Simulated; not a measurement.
Runs of the program on TaRu. Symmetry: P4/mmm, No. 123, tetragonal system. Conventional cell: a = 3.053 Å, b = 3.053 Å, c = 3.389 Å, α = 90.00°, β = 90.00°, γ = 90.00°. Around Ta (site symmetry 4/mmm) lie 8 Ru at 2.74 Å and 4 Ta at 3.05 Å. Around Ru (site symmetry 4/mmm) lie 8 Ta at 2.74 Å and 4 Ru at 3.05 Å.

```tsv
task	level	potentials or basis	k mesh	cutoff (eV)	smearing	basis error allowed	gap on the mesh (eV)	pressure (GPa)	V0 of scaled cells (Å³/atom)	B0 (GPa)
band structure	PBEsol	all-electron LAPW, inner shells corrected to Dirac's equation	9 × 9 × 8	274	fermi-dirac 0.05 eV	0.001 eV/atom	-	-4.9	-	-
band structure	PBEsol	all-electron LAPW, scalar-relativistic	9 × 9 × 8	274	fermi-dirac 0.05 eV	0.001 eV/atom	-	-5.0	-	-
band structure	PBEsol	all-electron LAPW, non-relativistic	9 × 9 × 8	272	fermi-dirac 0.05 eV	0.001 eV/atom	-	4.8	-	-
single point	LDA	all-electron LAPW, scalar-relativistic	9 × 9 × 8	274	gaussian 0.05 eV	0.001 eV/atom	none	-10.4	-	-
equation of state	LDA	all-electron LAPW, scalar-relativistic	9 × 9 × 8	-	fermi-dirac 0.05 eV	0.001 eV/atom	-	-	(a)	287
band structure	LDA	all-electron LAPW, scalar-relativistic	9 × 9 × 8	274	fermi-dirac 0.05 eV	0.001 eV/atom	-	-10.4	-	-
equation of state	PBEsol	all-electron LAPW, scalar-relativistic	9 × 9 × 8	-	fermi-dirac 0.05 eV	0.001 eV/atom	-	-	15.50	(b)
electron localisation function	LDA	all-electron PAW datasets made for the crystal	-	260	fermi-dirac 0.1 eV	-	none	-10.3	-	-
```

Alike in all rows: no spin polarisation; cell as given.

Task: Estimate the missing entries.

Result: (a) 15.18; (b) 272.

Caveats: the cell was scaled at fixed shape and fractional positions, which overstates the stiffness of a crystal with free parameters, most of all of layers and chains (some runs); relativity is left out, which matters for the heavier elements (some runs).

A k mesh can miss the band edges, and the runs leave out spin-orbit coupling on Ru, Ta.

A gap of «none» marks a metal or a gap under the smearing width.

Not every run made on this cell is shown here.

Run times: 8 timed runs behind this (inputs of 2 atoms) took 46 s to 4.3 min of wall time each (median 53 s), on one thread of various AMD EPYC, Arm Neoverse and Intel Xeon processors. For example: LDA single point, 46 s; LDA band structure, 49 s; PBEsol band structure (3 runs), 48 to 56 s each; LDA equation of state, 4.1 min; PBEsol equation of state, 4.3 min. Each time covers all that its run computed. The hosts were shared, so the times are rough. The program was a development build.
